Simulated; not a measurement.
**Si: from supercell energies to defect levels (S on the Si site)**

These are results of an electronic-structure code, DFT r2SCAN, scalar-relativistic, plane waves, PAW, not measurements. (500 eV cutoff, 2×2×2 k-mesh, shifted by half a step, Gaussian smearing of 0.01 eV, collinear spin in charge +1 alone)

Host crystal, relaxed:

```
Si
1.0
     0.00000    2.72185    2.72185
     2.72185    0.00000    2.72185
     2.72185    2.72185    0.00000
Si
2
Direct
  0.75000 0.75000 0.75000
  0.50000 0.50000 0.50000
```

The S on the Si site was set at (0.750, 0.750, 0.750) of the host cell, in a supercell of 32 sites (645 Å³), relaxed at fixed cell in each charge q, from a start with the atoms near it displaced at random. The host's Kohn–Sham gap is 0.77 eV and its static dielectric constant 11.7 (mean). For each charge: the supercell's free energy over the neutral one with q electrons exchanged at the valence band top, F(q) − F(0) + qE_v; the image-charge term; and the term that aligns the potential far from the defect with the host's.

With moments and this functional the run may sit in a state above the lowest one.

| q | F(q) − F(0) + qE_v (eV) | image charge (eV) | alignment (eV) |
| --- | --- | --- | --- |
| +2 | -1.222 | 0.822 | -0.083 |
| +1 | -0.632 | 0.206 | 0.025 |
| 0 | 0.000 | 0.000 | 0.000 |

Problem. Add the terms and find the levels between neighbouring charges, ε(q/q′) = [A(q′) − A(q)]/(q − q′), with and without the two corrections.

Solution. A(q): -0.483 eV for +2, -0.401 eV for +1, 0.000 eV for 0.
| level | corrected (eV over E_v) | uncorrected (eV) |
| --- | --- | --- |
| (+2/+1) | 0.08 | 0.59 |
| (+1/0) | 0.40 | 0.63 |

As a check, a point charge in a simple cubic cell of this volume has q²αe²/(2εL) = 0.202 q² eV (e² = 14.40 eV Å, α = 2.837, L = 8.64 Å); the shape of the real cell can change it somewhat. The term grows as q², so it pushes donor levels down and acceptor levels up. The program doubts the alignment for q = +2, +1, so levels beside it are uncertain by about that term.

Problem. Which of these charges is lowest with the Fermi level at the valence band top, at mid-gap and at the conduction band bottom?

Solution. The line A(q) + qE_F that lies lowest gives the charge: +2 at E_F = 0.00 eV, +1 at E_F = 0.38 eV, 0 at E_F = 0.77 eV. Without the alignment that the program doubts, the level (+2/+1) would lie at -0.03 eV, outside the gap, so these runs don't decide whether the defect changes charge there. Charges beyond those computed could lie lower near the band edges.

Problem. The neutral defect forms at 1.19 eV with atoms taken from and returned to the elements. What are the formation energies at those three Fermi levels, and what share of sites would hold the defect at 1200 K with E_F at mid-gap, if the host still stood at that temperature?

Solution. E_f = E_f(0) + A(q) + qE_F = 0.71, 1.17, 1.19 eV. In the dilute limit the share is exp(−E_f/k_BT) = exp(−1.174/0.1034) = 1.2×10⁻⁵, leaving out degeneracy and vibrational entropy. Both elements stand at their elemental potentials, a limit that the host or competing compounds often put out of reach. The small cell and the narrow Kohn–Sham gap leave errors of tenths of an eV or more, which change the share by orders of magnitude.

Cost: 4 runs of about 65 core-minutes in all, on AMD EPYC (Zen 3) (shared hosts).